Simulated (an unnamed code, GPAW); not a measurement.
Given: the input of a run of GPAW 26.7.0 (ASE script) on PdPt. Atoms were shifted at random by some hundredths of an Å from the given cell, which wasn't relaxed again for these runs. The cell comes from a database or a generator and needn't be the stable form of this composition.

File run.py:

```python
from ase import Atoms
from ase.dft.bandgap import bandgap
from ase.io import write
from ase.units import GPa
from ase.parallel import parprint
from gpaw import GPAW, PW, setup_paths

setup_paths.insert(0, '.')

atoms = Atoms(['Pt', 'Pd'],
              cell=[[1.3834012978, 0.7987071117, 4.5603668681],
                    [-1.3834012978, 0.7987071117, 4.5603668681],
                    [0.0, -1.5974142234, 4.5603668681]],
              scaled_positions=[[0.501491, 0.499101, 0.504946],
                                [-0.012713, 0.01005, 0.003389]],
              pbc=True)

calc = GPAW(mode=PW(600),
            xc='PBEsol',
            kpts={'size': (11, 11, 11), 'gamma': True},
            occupations={'name': 'fermi-dirac', 'width': 0.05},
            nbands=29,
            convergence={'density': 1e-05, 'energy': 1e-05},
            maxiter=150,
            txt='gpaw.txt')
atoms.calc = calc
energy = atoms.get_potential_energy()
forces = atoms.get_forces()
stress = atoms.get_stress()
calc.write('gs.gpw')
write('result.traj', atoms)
parprint(f'Energy: {energy:.6f} eV')
parprint('Forces (eV/A):')
parprint(forces.round(4))
parprint('Stress (GPa):', (stress / GPa).round(3))
parprint('Fermi level:', round(calc.get_fermi_level(), 4), 'eV')
parprint(f'Gap: {bandgap(calc)[0]:.4f} eV, direct: {bandgap(calc, direct=True)[0]:.4f} eV')
```

Potentials or basis: PAW data sets generated in the run's folder for this functional, pw.

Launch:

```sh
$ gpaw-setup -f PBEsol Pd Pt
$ OMP_NUM_THREADS=1 mpirun -n 4 gpaw python run.py
```

**Question.** Translate it to the unnamed code. Potentials or basis there: all-electron LAPW, scalar-relativistic.

**Answer.** As run (cutoffs and basis follow the program's own potentials, and thresholds, step limits or extra output files can differ):

input.yaml

```yaml
crystal:
  lattice:
    - [1.3834012978, 0.7987071117, 4.5603668681]
    - [-1.3834012978, 0.7987071117, 4.5603668681]
    - [0.0, -1.5974142234, 4.5603668681]
  atoms:
    - { symbol: Pt, position: [0.501491, 0.499101, 0.504946] }
    - { symbol: Pd, position: [-0.012713, 0.01005, 0.003389] }
kpoints:
  mp_grid: { grid: [11, 11, 11] }
scf:
  occupations: { method: fermi_dirac, width: 0.05 }
hamiltonian:
  xc: pbesol
  pseudopotentials: { kind: all_electron, lapw: { basis_error: 0.001 } }
output:
  forces: true
  stress: true
  eigenvalues: true
  populations: true
```

Potentials or basis: all-electron LAPW, scalar-relativistic.

The run is started by

```sh
$ dft run input.yaml --threads 1 --pin off --max-ram 3072MiB --backend cpu --events-out ev --progress --plain --runs-dir out
```

Both were run:

|  | GPAW | unnamed code |
| --- | --- | --- |
| Pressure | -5.5 GPa | -5.7 GPa |
| Largest force | 0.248 eV/Å | 0.249 eV/Å |

Where the unnamed code's input types no cutoff or centring, it takes its own default and a Γ-centred mesh.

Pressure is positive in compression.

Wall-clock with 2 atoms in the input: PBEsol single point in the unnamed code, 11 min on one thread of AMD EPYC 7R43 (Zen 3). Time covers all that its run computed. The hosts were shared with other jobs. The unnamed code was a development build.
